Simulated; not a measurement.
LiLuF4: what disorder changes

All numbers are calculated (PBEsol, no spin polarisation, no spin-orbit coupling; PAW set soft_2, 420 eV), not measured. The crystal was solved on a k mesh of 6×6×6 points, the disordered cell on 2×2×2.

The crystal, relaxed (space group 15):

```
F Li Lu
1.0
     3.61727   -5.23970   -0.01387
     3.61727    5.23970   -0.01387
    -3.60086    0.00000    3.63685
F Li Lu
8 2 2
Direct
  0.62693 0.03866 0.36676
  0.75995 0.67183 0.29810
  0.32817 0.24005 0.20190
  0.37307 0.96134 0.63324
  0.67183 0.75995 0.79810
  0.24005 0.32817 0.70190
  0.03866 0.62693 0.86676
  0.96134 0.37307 0.13324
  0.12464 0.87536 0.75000
  0.87536 0.12464 0.25000
  0.37493 0.62507 0.25000
  0.62507 0.37493 0.75000
```

24 atoms were packed at random into a cubic cell of 8 % more volume than the crystal, run there for 480 fs with a thermostat set to 1870 K, cooled for 480 fs (to 530 K at the end) and relaxed with the volume free. That is too short for the atoms to find their places (mean square shift in the hot run: Li 0.9, Lu 0.5, F 1.2 Å²), so the result is one frozen random packing, not an equilibrated glass.

| neighbours | within (Å) | crystal, mean (range) | disordered, mean (range) | mean distance, crystal (Å) | mean distance, disordered (Å) |
| --- | --- | --- | --- | --- | --- |
| F around Li | 2.45 | 4.0 | 4.8 (4 to 5) | 1.89 | 2.00 |
| F around Lu | 2.86 | 8.0 | 8.0 (7 to 9) | 2.23 | 2.26 |

The disordered cell lies 0.11 eV an atom above the crystal and takes 4 % more volume. That lies within a few per cent of the volume it was packed at and isn't the density of an equilibrated glass. Its gap on the mesh is 6.63 eV, against 7.29 eV in the crystal. Bader charges: Li 0.91 to 0.92 e, Lu 2.28 to 2.30 e, F -0.82 to -0.78 e.

The disordered cell:

```
LiLuF4 disordered
1.0
     6.5811    0.0000    0.0000
     0.0000    6.5811    0.0000
     0.0000    0.0000    6.5811
F Li Lu
16 4 4
Direct
  0.5138 0.5373 0.8284
  0.2660 0.3751 0.4675
  0.3180 0.7660 0.4027
  0.5055 0.0895 0.6099
  0.2353 0.8175 0.7856
  0.5065 0.9088 0.0650
  0.8568 0.7281 0.8755
  0.7033 0.1887 0.2518
  0.5816 0.5661 0.2286
  0.8184 0.1525 0.8696
  0.7974 0.4371 0.5837
  0.0982 0.4502 0.8527
  0.3577 0.2942 0.0657
  0.0078 0.5553 0.2270
  0.9031 0.8996 0.4874
  0.1308 0.9599 0.1396
  0.3680 0.0701 0.8521
  0.8391 0.9520 0.0670
  0.5335 0.5351 0.5263
  0.7865 0.1350 0.5856
  0.2950 0.6429 0.0620
  0.7800 0.4368 0.0016
  0.3840 0.0955 0.3148
  0.0498 0.6383 0.5769
```

Caveats: relaxed at the zone centre alone, so forces of up to 0.1 eV/Å are left on the mesh used here; the cell was held cubic, which leaves uneven stresses of up to 1.6 GPa; one small cell; the crystal itself isn't shown to be the stable phase.

Wall times, where recorded: PBEsol single point (24 atoms), 29 s; PBEsol cell relaxation (2 runs, 12 to 24 atoms), 27 to 86 s each; PBEsol dynamics run (2 runs, 24 atoms), 4.1 to 4.5 min each. They ran on 8 threads of Arm Neoverse V1. Launch command: `dft run input.yaml --threads 8 --pin off --max-ram 14336MiB --backend cpu --events-out ev --progress --plain --runs-dir out`. The times give a sense of scale, and aren't a controlled comparison. The hosts were shared with other jobs. The program was a development build.
